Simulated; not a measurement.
Crystal: TiSi.

```xyz
2
Lattice="3.7989 0.0000 0.0000 0.0000 1.8067 2.1395 0.0000 -1.8067 2.1395" Properties=species:S:1:pos:R:3 pbc="T T T"
Ti    0.0000    0.0000    0.1919
Si    1.8995    0.0000    2.3819
```

The cell comes from a database or a generator and needn't be the stable form of this composition.

Base run:

- Program: an electronic-structure code
- Functional: PBEsol
- Potentials or basis: built-in PAW
- Cutoff: 420 eV
- Density cutoff: 1680 eV
- k mesh: 7 × 10 × 10
- Occupations: fermi-dirac, width 0.05 eV
- Spin: no spin polarisation
- Hubbard terms: Ti d U = 8 eV

Its results: band gap on the k mesh none (metal or under the smearing width); pressure 17.8 GPa; largest force 0.120 eV/Å.

Question: The run is repeated on the same cell with these changes: hubbard terms from Ti d U = 8 eV to Ti d U = 6 eV. What comes out?

Answer: Band gap on the k mesh none (metal or under the smearing width); pressure 8.1 GPa; largest force 0.087 eV/Å.

Caveats: U without spin polarisation on a metal has little footing; the PAW data sets come from PBE, with cores solved anew for the run's functional, which leaves a small shift of forces and pressure; the U is typed as a test and isn't derived for this compound.

Not every run made on this cell is shown here.

Of two timed runs behind this (PBEsol+U single point; inputs of 2 atoms), the shorter needed 5.1 s of wall time and the longer 6.6 s, on 2 threads of Arm Neoverse V1. Launch command: `dft run input.yaml --threads 2 --pin off --max-ram 5632MiB --backend cpu --events-out ev --progress --plain --runs-dir out`. The hosts were shared with other jobs. The program was a development build.
